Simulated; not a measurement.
## All-electron card of LuPd$_{3}$

```xyz
4
Lattice="4.0290 0.0000 0.0000 0.0000 4.0290 0.0000 0.0000 0.0000 4.0290" Properties=species:S:1:pos:R:3 pbc="T T T"
Lu    0.0000    0.0000    0.0000
Pd    0.0000    2.0145    2.0145
Pd    2.0145    0.0000    2.0145
Pd    2.0145    2.0145    0.0000
```

Atom numbers follow the list: Lu1, Pd2, Pd3, Pd4.

The conventional cell has a = 4.029 Å, b = 4.029 Å, c = 4.029 Å, α = 90.00°, β = 90.00°, γ = 90.00°. Lu (atom 1) has 12 Pd at 2.85 Å as nearest neighbours. Pd (atom 2) has 4 Lu at 2.85 Å and 8 Pd at 2.85 Å as nearest neighbours.

The cell comes from COD entry 1523562, which wasn't checked; take it as a given geometry.

Spin polarisation is left out, and whether a magnetic state lies lower isn't shown here.

Spin–orbit coupling is left out, though it moves levels of the heavy atoms by tenths of an eV or more.

Methods: DFT, PBE, all-electron LAPW, scalar-relativistic; DFT, PBE, PAW with the program's default frozen-core files, scalar-relativistic.

For LAPW: a Γ-centred 10×10×10 k mesh, Fermi–Dirac smearing of 0.05 eV, basis error target 1 meV/atom, no spin polarisation. PAW takes a cutoff of 420 eV at this cell. The runs share mesh, smearing and spin set-up. Values come from LAPW unless marked.

- Pressure at this cell: 65.9 kbar
- Band gap: none: with an odd electron count and no spin polarisation the bands can't all be full, a metal in this set-up (spin order or a larger cell could open a gap)
- Density of states at the Fermi level (0.2 eV bin): 2.19 states/eV per cell
- Löwdin charges (with 0.81 e of the cell spilling out of the atomic basis, so their sizes and signs hang on that basis): Lu1 -1.05, Pd2 0.62 e
- Bader charges (from the PAW run): Lu1 +1.59, Pd2 -0.53 e
- Volume per atom: 110.3 bohr³

Time and hardware: of two timed runs behind this (inputs of 4 atoms), the shorter took 26 s of wall time and the longer 1.7 min, on one thread of Intel Xeon Platinum 8488C (Sapphire Rapids). Launch command: `dft run input.yaml --threads 1 --pin off --max-ram 4096MiB --backend cpu --events-out ev --progress --plain --runs-dir out`. The hosts were shared, and the program was a development build.
